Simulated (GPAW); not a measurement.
Here is a GPAW 26.7.0 calculation.

Contents of run.py:

```python
from ase.dft.bandgap import bandgap
from ase.io import read, write
from ase.units import GPa
from gpaw import GPAW, PW

atoms = read('POSCAR')

calc = GPAW(mode=PW(600),
            xc='PBE',
            kpts={'size': (9, 9, 5), 'gamma': True},
            occupations={'name': 'methfessel-paxton', 'order': 0, 'width': 0.012},
            nbands=24,
            convergence={'density': 1e-05, 'energy': 1e-05},
            maxiter=150,
            txt='gpaw.txt')
atoms.calc = calc
energy = atoms.get_potential_energy()
forces = atoms.get_forces()
stress = atoms.get_stress()
calc.write('gs.gpw')
write('result.traj', atoms)
print(f'Energy: {energy:.6f} eV')
print('Forces (eV/A):')
print(forces.round(4))
print('Stress (GPa):', (stress / GPa).round(3))
print('Fermi level:', round(calc.get_fermi_level(), 4), 'eV')
print(f'Gap: {bandgap(calc)[0]:.4f} eV, direct: {bandgap(calc, direct=True)[0]:.4f} eV')
```

Contents of POSCAR:

```
TiS2
1.0
    3.4120000000      0.0000000000      0.0000000000
   -1.7060000000      2.9548786777      0.0000000000
    0.0000000000      0.0000000000      5.6950000000
Ti S
1 2
Direct
    0.0000000000      0.0000000000      0.0000000000
    0.6666666667      0.3333333333      0.7500000000
    0.3333333333      0.6666666667      0.2500000000
```

Potentials or basis: GPAW PAW data sets (gpaw-data 1.2.1), pw.

Command:

```sh
$ OMP_NUM_THREADS=1 python run.py
```

**Question.** Estimate the pressure.

**Answer.** 0.4 GPa.

**Question.** Estimate the largest force.

**Answer.** 0.092 eV/Å.

**Question.** Estimate the band gap on the k mesh.

**Answer.** None (metal or under the smearing width).

Stress tensor (GPa, compression positive):
```
-0.01  0.00  0.00
 0.00 -0.01  0.00
 0.00  0.00  1.16
```

The PBE single point behind this (3 atoms in its input) took 41 s of wall time on one thread of Arm Neoverse V1. The host was shared with other jobs.
